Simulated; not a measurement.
**Al$_{2}$Ru: a faulty run and its cure**

Intended: Al$_{2}$Ru, PBE, plane waves and PAW. The input:

```yaml
crystal:
  lattice:
    - [-1.56042162, 1.56042162, 4.22180559]
    - [1.56042162, -1.56042162, 4.22180559]
    - [1.56042162, 1.56042162, -4.22180559]
  atoms:
    - { symbol: Al, position: [0.0, 0.0, 0.0] }
    - { symbol: Al, position: [0.34079781, 0.34079781, 0.0] }
    - { symbol: Ru, position: [0.65920219, 0.65920219, 0.0] }
basis:
  ecutwfc: 420
kpoints:
  mp_grid: { grid: [18, 18, 18] }
hamiltonian:
  xc: pbe
scf:
  occupations: { method: gaussian, width: 0.1 }
  max_iter: 78
output:
  forces: true
  stress: true
  eigenvalues: true
```

Command:

```bash
dft run input.yaml --threads 1 --pin off --max-ram 2560MiB --backend cpu --events-out ev --progress --plain --runs-dir out
```

Output, shortened (HF is the Harris–Foulkes energy, dr2 the density residual in eV):

```text
basis.fft_grid_basis auto: the FFT boxes are laid along the combinations [[1, 0, 1], [0, 1, 1], [0, 0, 1]] of the cell's own vectors, 3.121, 3.121 and 4.764 Å long. The dense box has 24×24×32 points. Along the cell's own vectors, as sized, it would have 32×32×32, 1.78 times as many. Of the 8 symmetry operations that the crystal satisfies within crystal.symmetry.tolerance (time reversal apart …
Pseudopotential: Al, paw, valence charge 3, recommended cutoff 420 eV (normal)
Pseudopotential: Ru, paw, valence charge 16, recommended cutoff 420 eV (normal)
Crystal: 3 atoms, lattice volume = 41.119 Å³
Basis set: ecut = 420 eV, 795 PW (Γ), FFT grids on a1+a3, a2+a3, a3, exchange–correlation on 48×48×64 points (8 copies of the dense FFT grid, shifted against one another)
Bands: 15, of which v1, the nominal top of the filled ones, is band 11 counted from 1 (10 counted from 0)
Symmetry: 8 space group operations
Space group: I4mm (ITA 107), of the structure as read, at distance tolerance 3.5e-5 Å
k-points: 480 of 5832 (time reversal used)
Initial density: superposition of atomic densities, corrected by the library's trained network
SCF iter   1: HF=-6955.475862 eV  Δρ=5.60e-3  dr2=9.71e-3
SCF iter   2: HF=-6955.474304 eV  Δρ=2.83e-3  dr2=3.02e-3
SCF iter   3: HF=-6955.473606 eV  Δρ=4.56e-4  dr2=7.69e-5
SCF iter   4: HF=-6955.473587 eV  Δρ=7.64e-5  dr2=2.02e-6
SCF iter   5: HF=-6955.473586 eV  Δρ=2.05e-5  dr2=1.75e-7
SCF iter   6: F=-6955.473586 eV  HF=-6955.473586 eV  Δρ=4.53e-6  dr2=7.62e-9
SCF 1 converged in 6 iterations: F = -6955.473586 eV  dr2 = 7.62e-9
SCF converged after 6 iterations
Free energy (F): -6955.473586 eV
E sigma→0 (E₀):  -6955.473343 eV
Entropy (-TS):   -0.000488 eV (-0.163 meV/atom)
Fermi energy:    13.999461 eV
--- Forces (eV/Å), atoms counted from 1 ---
  atom   1  Al    -0.00000000     0.00000000     1.29039064
  atom   2  Al     0.00000000     0.00000000    -2.06266839
  atom   3  Ru    -0.00000000    -0.00000000     0.77225239
--- Stress (GPa, compression-positive) ---
        6.721972       0.000000      -0.000000
        0.000000       6.721972       0.000000
       -0.000000      -0.000000      -2.646940
  P = ⅓ Tr σ = 3.5990 GPa (35.990 kbar)
```

**Question.** The run converged, but its numbers aren't those of the intended crystal and state. Why?

**Answer.** The fault is two atoms' positions swapped. Two unlike atoms sit on each other's sites. The cure is the atoms on their own sites.

Fix (which also takes the iteration limit of the reference run):

```diff
 crystal:
   atoms:
-    - { symbol: Al, position: [0.0, 0.0, 0.0] }
+    - { symbol: Al, position: [0.65920219, 0.65920219, 0.0] }
-    - { symbol: Ru, position: [0.65920219, 0.65920219, 0.0] }
+    - { symbol: Ru, position: [0.0, 0.0, 0.0] }
 scf:
-  max_iter: 78
```

The mended run converges, with a pressure of 3.99 GPa, a largest force of 0.052 eV/Å, no gap. The faulty run's energy lay 64.8 meV per atom higher.

The mended run took 20 s on 1 thread of Intel(R) Xeon(R) Processor @ 2.70GHz (shared host), peak memory 0.55 GiB.